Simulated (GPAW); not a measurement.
Crystal: MnS.

```
Mn S
1.0
     0.00000    2.47346    2.47346
     2.47346    0.00000    2.47346
     2.47346    2.47346    0.00000
Mn S
1 1
Direct
  0.00000 0.00000 0.00000
  0.75000 0.75000 0.75000
```

The cell is a database's computed one.

Base run:

```yaml
Program: GPAW 26.7.0
Functional: PBEsol
Potentials_or_basis: PAW data sets generated in the run's folder for this functional
Cutoff: 600 eV
Basis: pw
k_mesh: 9 × 9 × 9
Occupations: fermi-dirac, width 0.05 eV
Spin: collinear spin, ferromagnetic start
Starting_moments: "[4.0, 0.0] μB"
Hubbard_terms: Mn d U = 6 eV
```

Its results: pressure 61.5 GPa; net moment 4.77 μB per cell; site moments Mn +4.34; S +0.04 μB.

Q: The run is repeated on the same cell with these changes: hubbard terms from Mn d U = 6 eV to Mn d U = 2 eV. What comes out?

A: Pressure 36.3 GPa; net moment 3.94 μB per cell; site moments Mn +3.62; S +0.02 μB.

Caveats: the pressure on the cell as given is tens of GPa; a cell with one magnetic atom can't hold antiferromagnetic order, which such compounds often take.

Two timed runs behind this (PBEsol+U band structure; inputs of 2 atoms) needed 71 s of wall time each, on one thread of Arm Neoverse V1. The hosts were shared with other jobs, which can slow a run.
